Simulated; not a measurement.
**A run on In2Se3 that went wrong**

The input below was meant for crystalline In2Se3, with r2SCAN, plane waves and PAW.

```yaml
crystal:
  lattice:
    - [3.9754087609, 0.0, 0.0]
    - [1.986098734, 3.4440312671, 0.0]
    - [0.0164400351, 0.028333768, 9.864078364]
  atoms:
    - { symbol: In, position: [0.33315194, 0.33416877, 0.8103707] }
    - { symbol: In, position: [0.66684806, 0.66583123, 0.1896293] }
    - { symbol: Se, position: [0.0, 0.0, 0.0] }
    - { symbol: Se, position: [0.3334388, 0.33118431, 0.32365472] }
    - { symbol: Se, position: [0.6665612, 0.66881569, 0.67634528] }
basis:
  ecutwfc: 500
kpoints:
  mp_grid: { grid: [10, 10, 4] }
hamiltonian:
  xc: r2scan
scf:
  occupations: { method: gaussian, width: 0.02 }
  max_iter: 12
  convergence: { dr2_threshold: "1e-19 eV" }
output:
  forces: true
  stress: true
  eigenvalues: true
```

Command:

```bash
dft run input.yaml --threads 1 --pin off --max-ram 2560MiB --backend cpu --events-out ev --progress --plain --runs-dir out
```

From the log (HF is the Harris–Foulkes energy, dr2 the density residual in eV):

```text
Pseudopotential: In, paw, valence charge 13, recommended cutoff 500 eV (meta_gga)
Pseudopotential: Se, paw, valence charge 16, recommended cutoff 500 eV (meta_gga)
Crystal: 5 atoms, lattice volume = 135.053 Å³
Basis set: ecut = 500 eV, 3431 PW (Γ), exchange–correlation on 120×120×288 points (64 copies of the dense FFT grid, shifted against one another)
Bands: 45, of which v1, the nominal top of the filled ones, is band 37 counted from 1 (36 counted from 0)
Symmetry: 2 space group operations
Space group: P-1 (ITA 2), of the structure as read, at distance tolerance 5.1e-5 Å
k-points: 204 of 400
PAW frozen core: In, regenerated for the run's functional (the file was generated under x = pbe(κ = 0.804, μ = 0.2195), c = pbe(β = 0.0667))
PAW frozen core: Se, regenerated for the run's functional (the file was generated under x = pbe(κ = 0.804, μ = 0.2195), c = pbe(β = 0.0667))
Initial density: superposition of atomic densities, corrected by the library's trained network
SCF iter   1: HF=-27661.280551 eV  Δρ=7.11e-3  dr2=9.88e-2  dr2_τ=1.63e-2
SCF iter   2: HF=-27661.292991 eV  Δρ=3.29e-3  dr2=1.19e-2  dr2_τ=6.15e-4
SCF iter   3: HF=-27661.293797 eV  Δρ=1.21e-3  dr2=2.40e-3  dr2_τ=6.37e-5
automatic band count: iteration 3 solves 44 bands in place of 45: the levels show a gap, and the empty bands left out lie too high to hold charge; the band table lists the bands solved (type scf.n_extra_bands for more)
SCF iter   4: HF=-27661.293925 eV  Δρ=2.95e-4  dr2=1.24e-4  dr2_τ=4.63e-6
   ...
SCF iter  10: HF=-27661.293967 eV  Δρ=1.86e-7  dr2=5.26e-11  dr2_τ=2.21e-12
SCF iter  11: HF=-27661.293967 eV  Δρ=5.01e-8  dr2=4.72e-12  dr2_τ=3.02e-13
SCF iter  12: HF=-27661.293967 eV  Δρ=1.78e-8  dr2=5.05e-13  dr2_τ=7.19e-14
automatic band count: iteration 12 solves 45 bands in place of 44: the SCF can't look for a level among the bands left out, or has no iteration left to take one in, so it keeps every band
Error: did not converge after 12 iterations: dr2 = 5.05e-13 (threshold 1.00e-19), under the density mixer `msr1`, which `scf.mixing.algorithm: auto` chose by the deck's other keys (type `scf.mixing.algorithm: msr1` to keep it); raise `scf.max_iter`, which need not help a stalled SCF …
```

Question: What is wrong, and how is it cured?

Answer: The fault is an SCF threshold too tight for the iterations allowed. The residual can't fall so far within the iterations allowed. The cure is the default threshold.

Mended input, as a difference:

```diff
 scf:
-  max_iter: 12
-  convergence: { dr2_threshold: "1e-19 eV" }
```

Result of the mended run: a gap on the mesh of 0.54 eV, a pressure of -0.06 GPa.

Time of the mended run: 110 s on 1 thread of Oxide Virtual Turin-like Processor (Zen 5), on a shared host, peak memory 1.4 GiB.